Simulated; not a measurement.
**CaMg: what symmetry allows forces and stress to be**

```xyz
6
Lattice="5.6873 0.0000 0.0000 0.0000 1.9303 8.5992 0.0000 -1.9303 8.5992" Properties=species:S:1:pos:R:3 pbc="T T T"
Ca    0.0000    0.0000   11.8737
Ca    2.8436    0.0000   14.7604
Ca    2.8436    0.0000    9.3381
Mg    0.3750    0.0000    0.1523
Mg    0.0000    0.0000    6.2339
Mg    2.8436    0.0000    3.5041
```

Computed with DFT PBE, scalar-relativistic, plane waves, PAW.

Settings: cutoff 420 eV, Γ-centred mesh 6×10×10 on the computed 6-atom cell, Gaussian smearing of 0.05 eV; no spin polarisation.

This distorted cell has space group Cm, with 2 operations.

Problem. Without a calculation: in which directions can each atom feel a force?

Solution. A force must be left unchanged by every operation that keeps its atom in place, so it lies in the space that those operations leave fixed. Atoms that the group maps onto each other feel forces of one size.
```tsv
atom	site symmetry	operations at the site	equivalent to atom	allowed force (Cartesian)
Ca1	m	2	1	in the plane normal to (0.00, 1.00, 0.00)
Ca2	m	2	2	in the plane normal to (0.00, 1.00, 0.00)
Ca3	m	2	3	in the plane normal to (0.00, 1.00, 0.00)
Mg4	m	2	4	in the plane normal to (0.00, 1.00, 0.00)
Mg5	m	2	5	in the plane normal to (0.00, 1.00, 0.00)
Mg6	m	2	6	in the plane normal to (0.00, 1.00, 0.00)
```

That leaves 12 independent force components of 18, tied by 2 conditions that the forces sum to zero, so 10 remain. A relaxation in this cell that keeps the symmetry moves the atoms in these directions alone.

Problem. And the stress tensor?

Solution. It must be invariant under the point group, which leaves 4 independent components: yz, xy vanish.

Problem. Do the computed values obey this?

Solution. Yes. Forces (eV/Å):
```
Ca1  0.033  0.000  0.023
Ca2  0.018  0.000  0.006
Ca3  0.706  0.000  0.023
Mg4 -0.761  0.000 -0.021
Mg5  0.049  0.000  0.032
Mg6 -0.045  0.000 -0.062
```

Stress (GPa, compression positive, xx yy zz yz xz xy): 0.43 0.57 -0.07 0.00 0.25 0.00. The program imposes the same operations on density, forces and stress, so this confirms the analysis and is no independent test of the calculation.

Run time: the PBE single point behind this (6 atoms in its input) took 99 s of wall time on one thread (processor not recorded). The program was a development build.
